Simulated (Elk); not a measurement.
**Band structure of NaGdS$_{2}$**

```
CELL_PARAMETERS angstrom
2.01006 1.16051 6.60554
-2.01006 1.16051 6.60554
0.00000 -2.32101 6.60554
ATOMIC_POSITIONS crystal
Na 0.50000 0.50000 0.50000
Gd 0.00000 0.00000 0.00000
S 0.74358 0.74358 0.74358
S 0.25642 0.25642 0.25642
```

Atom numbers follow the list: Na1, Gd2, S3, S4.

Conventional cell: a = 4.020 Å, b = 4.020 Å, c = 19.817 Å, α = 90.00°, β = 90.00°, γ = 120.00°. Around Na (atom 1) lie 6 S at 2.92 Å. Gd (atom 2) has 6 S at 2.78 Å as nearest neighbours. S (atom 3) has 3 Gd at 2.78 Å and 3 Na at 2.92 Å as nearest neighbours.

Structure from Materials Project entry mp-8260 (possibly hypothetical), not relaxed further.

Semilocal functionals without a Hubbard term describe localised f shells poorly; where the shell is localised, the real material differs.

Runs of this kind can end on a higher state of the open shell or of the magnetic order, so this needn't be the ground state of the method.

No spin–orbit coupling, which matters for the heavy atoms here.

The calculation used DFT, PBE, all-electron APW+lo, Dirac cores, scalar-relativistic bands in Elk 11.2.3 with local patches.

Numerical set-up: a Γ-centred 7×7×7 k mesh, Fermi–Dirac smearing of 0.0136 eV, R·Kmax = 8 on the mean sphere radius, lmax = 10, spin-polarised from start moments Gd2 up, ending with a cell moment of 7.00 μB; Elk's stock basis has no local orbital for empty d or f shells, so empty levels can lie too high; no run of a second program bears this one out, and levels, gaps and moments can depend on Elk's basis and start.

Points in fractions of the reciprocal vectors of this cell: Γ (0, 0, 0), T (0.5, 0.5, 0.5), H2 (0.813, 0.187, 0.5), H0 (0.5, -0.187, 0.187), L (0.5, 0, 0), S0 (0.344, -0.344, 0), S2 (0.656, 0, 0.344), F (0.5, 0, 0.5). The path joins them by straight lines in the order Γ–T–H2–H0–L–Γ–S0–S2–F; legs that retrace an earlier one aren't tabulated. Energies are in eV from the top of the valence band.

**Question.** Metal or insulator at this level of theory?

**Answer.** An insulator or semiconductor: gap 1.44 eV.

**Question.** Tabulate bands 13 to 19 of the spin-down channel, counted from the lowest band of the run, along the path.

**Answer.** 
```
k (1/Å)  point  band 13  band 14  band 15  band 16  band 17  band 18  band 19
   0.00      Γ    -1.65    -0.52    -0.42    -0.42     1.45     1.54     1.54
   0.12           -1.64    -0.65    -0.43    -0.43     1.45     1.54     1.54
   0.24           -1.62    -1.01    -0.47    -0.47     1.45     1.54     1.54
   0.36           -1.59    -1.46    -0.50    -0.50     1.44     1.54     1.54
   0.48      T    -1.58    -1.58    -0.51    -0.51     1.44     1.54     1.54
   0.62           -1.57    -1.25    -0.67    -0.56     1.44     1.54     1.54
   0.75           -1.54    -1.01    -0.91    -0.70     1.45     1.54     1.54
   0.89           -1.60    -1.20    -0.94    -0.69     1.46     1.53     1.54
   1.03           -1.63    -1.24    -1.16    -0.61     1.47     1.52     1.54
   1.17           -1.67    -1.53    -1.11    -0.65     1.48     1.51     1.54
   1.31           -1.81    -1.70    -1.13    -0.76     1.49     1.50     1.53
   1.45     H2    -2.03    -1.64    -1.25    -0.91     1.49     1.50     1.51
   1.57           -2.09    -1.60    -1.29    -0.93     1.49     1.50     1.51
   1.68           -2.09    -1.60    -1.29    -0.93     1.49     1.50     1.51
   1.79     H0    -2.03    -1.64    -1.25    -0.91     1.49     1.50     1.51
   1.94           -2.00    -1.44    -1.41    -1.07     1.49     1.50     1.52
   2.08           -1.78    -1.35    -1.30    -1.20     1.49     1.50     1.52
   2.23           -1.84    -1.47    -1.12    -0.98     1.49     1.49     1.52
   2.37      L    -1.88    -1.59    -1.09    -0.79     1.49     1.49     1.52
   2.51           -1.74    -1.58    -1.09    -0.79     1.49     1.49     1.52
   2.64           -1.75    -1.56    -0.96    -0.78     1.49     1.51     1.53
   2.77           -1.89    -1.55    -0.73    -0.70     1.48     1.53     1.53
   2.90           -1.58    -1.56    -0.65    -0.51     1.47     1.54     1.54
   3.03           -1.60    -1.03    -0.54    -0.44     1.46     1.54     1.54
   3.16           -1.63    -0.59    -0.48    -0.45     1.46     1.54     1.54
   3.29      Γ    -1.65    -0.52    -0.42    -0.42     1.45     1.54     1.54
   3.44           -1.63    -0.66    -0.49    -0.44     1.46     1.54     1.54
   3.60           -1.63    -1.17    -0.64    -0.42     1.47     1.53     1.54
   3.75           -1.97    -1.41    -0.88    -0.55     1.48     1.52     1.54
   3.90           -2.00    -1.51    -1.12    -0.81     1.49     1.50     1.54
   4.06           -1.79    -1.71    -1.24    -1.11     1.49     1.50     1.53
   4.21           -2.05    -1.47    -1.39    -1.13     1.49     1.50     1.52
   4.36     S0    -2.10    -1.59    -1.30    -0.94     1.49     1.50     1.51
   4.47           -2.09    -1.58    -1.30    -0.96     1.49     1.50     1.51
   4.58           -2.09    -1.58    -1.30    -0.96     1.49     1.50     1.51
   4.69     S2    -2.10    -1.59    -1.30    -0.94     1.49     1.50     1.51
   4.81           -1.89    -1.67    -1.25    -0.83     1.49     1.50     1.52
   4.93           -1.66    -1.45    -1.24    -0.82     1.48     1.49     1.52
   5.05           -1.56    -1.26    -1.07    -0.90     1.48     1.49     1.52
   5.18      F    -1.48    -1.27    -0.97    -0.93     1.48     1.49     1.52
```

**Question.** What is the character of the state at the top of the valence band on the path?

**Answer.** S p 63 %, Gd f 5 % inside the spheres, with 31 % between them (or in higher l).

**Question.** What is the character of the state at the bottom of the conduction band on the path?

**Answer.** Gd f 96 % inside the spheres, with 4 % between them (or in higher l).

Kohn–Sham gaps of semilocal functionals usually fall short of measured ones.

Time and hardware: the Elk run behind this (4 atoms in its input) needed 8.5 min of wall time on one thread (processor not recorded).
